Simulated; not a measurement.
## Al on a N site in AlGaN$_{2}$

Level of theory: DFT PBE, scalar-relativistic, plane waves, PAW. (420 eV cutoff, 3×3×3 k-mesh, Gaussian smearing of 0.01 eV, collinear spin in charge -1 alone)

Host crystal, relaxed:

```
Al Ga N
1.0
     3.17222    0.00000    0.00000
    -1.58611    2.74722    0.00000
     0.00000    0.00000    5.14278
Al Ga N
1 1 2
Direct
  0.00000 0.00000 0.99930
  0.66667 0.33333 0.49727
  0.66667 0.33333 0.11166
  0.00000 0.00000 0.62817
```

Supercell of 36 atoms, rows in host cell vectors: 1 2 -1; 1 -1 -1; -2 -1 -1. Atoms relax at the host's cell, keeping the symmetry that the supercell leaves at the site. The cell is small, so energies carry finite-size errors of tenths of an eV. The host's Kohn–Sham gap is 2.69 eV. Atoms are taken from and returned to the elements' standard states. Charged cells are corrected for image charges with the computed static dielectric tensor (mean 9.7) and aligned with the host's potential at far atoms (alignment terms reach 0.69 eV; the program doubts the alignment in some charges, where it is up to 0.69 eV). No band-filling term is added, and the Fermi level counts from the host's valence band top.

Defect: Al on a N site at (0.667, 0.333, 0.112) of the host cell.

Q: What is the formation energy of the neutral defect?

A: 10.14 eV.

Q: Does the neutral defect carry a moment, and how do its surroundings relax?

A: The neutral run had no spin polarisation, so a moment wasn't tested. The nearest neighbours before are 3 Al at 1.92 Å, 1 Ga at 1.98 Å; after relaxation the atoms near the site are 1 Ga at 2.22 Å, 3 Al at 2.33 Å; the largest move is 0.39 Å.

Q: Charges 0, -1, -2 were computed. Which is stable where in the gap?

A: Among the charges computed the stable one is 0 at the valence band top, changing to -1 at 2.43 eV. In charge -2 the extra carrier would gain by moving to a band edge of the host, so it isn't bound in the gap. In charge 0, -1, -2 the cell has partly filled bands: a level of the defect may be part filled, the carrier may sit in the host's bands, or levels may cross between the k points, so transitions that involve it are doubtful. Other sites of the defect weren't tried. Levels between neighbouring charges: (0/-1) 2.43 eV, (-1/-2) 3.23 eV.

Timing: 7 of the runs behind this needed 1.9 s to 4.3 min of wall time each (median 28 s), on 1 to 4 threads of Arm Neoverse V1 (where recorded). Among them: PBE single point, 12 s on 4 threads; PBE relaxation (3 runs), 2.1 to 4.3 min each on 4 threads. Launch command of the longest: `dft run input.yaml --threads 4 --pin off --max-ram 8192MiB --backend cpu --events-out ev --progress --plain --runs-dir out`. This isn't a like-for-like benchmark. Some machines were shared, and the program was a development build.
